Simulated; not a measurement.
# Ba3MgNb2O9, one structure, two calculations

Cell: a Materials Project structure (computed, not necessarily an observed phase), its atoms then relaxed with PBE in this cell.

```cif
data_Ba3MgNb2O9
_symmetry_space_group_name_H-M 'P-3m1'
_symmetry_Int_Tables_number 164
_cell_length_a 5.8624
_cell_length_b 5.8624
_cell_length_c 7.1945
_cell_angle_alpha 90.000
_cell_angle_beta 90.000
_cell_angle_gamma 120.000
loop_
_atom_site_label
_atom_site_type_symbol
_atom_site_symmetry_multiplicity
_atom_site_Wyckoff_symbol
_atom_site_fract_x
_atom_site_fract_y
_atom_site_fract_z
Ba1 Ba 1 a 0.0000 0.0000 0.0000
Ba2 Ba 2 d 0.3333 0.6667 0.6693
Mg Mg 1 b 0.0000 0.0000 0.5000
Nb Nb 2 d 0.3333 0.6667 0.1789
O7 O 6 i 0.8274 0.1726 0.6756
O13 O 3 e 0.5000 0.0000 0.0000
```

One atom of each set is listed.

First run. The numbers come from a DFT calculation (PBE, plane waves and PAW, scalar-relativistic, 420 eV cutoff, Γ-centred 5×5×4 k-points, Fermi–Dirac smearing 0.02 eV).

```tsv
site	V_zz (10²¹ V/m²)	η
Ba1	0.53	0.00
Ba2	-0.050	0.00
Mg	-0.11	0.00
Nb	1.02	0.00
O7	0.51	0.58
O13	1.96	0.07
```

Second run. The same atoms and settings, except that the gradients are read without the response of the frozen cores to their surroundings (frozen_core: stored), which the first run includes.

(1) What does the second run give?

Answers

(1) 

```csv
site,V_zz,η,change of V_zz
Ba1,0.56,0.00,+0.03
Ba2,-0.073,0.00,-0.02
Mg,-0.10,0.00,+0.01
Nb,1.02,0.00,0.00
O7,0.54,0.53,+0.03
O13,2.03,0.07,+0.07
```

The largest change of V_zz is on O13, from 1.96 to 2.03. In per cent, |V_zz| changes by +6 on Ba, 0 on Nb, +4 to +5 on O (all sites that start above 0.5).

Without spin–orbit coupling (the program notes it for Ba and Nb) the gradients can shift by some per cent, and by up to a factor of two, as the program warns.

Run times: of two timed runs behind this (inputs of 15 atoms), the shorter needed 22 s of wall time and the longer 86 s, on one thread of Arm Neoverse V2. Launch command: `dft run input.yaml --threads 1 --pin off --max-ram 2560MiB --backend cpu --events-out ev --progress --plain --runs-dir out`. The hosts were shared with other jobs. The program was a development build.
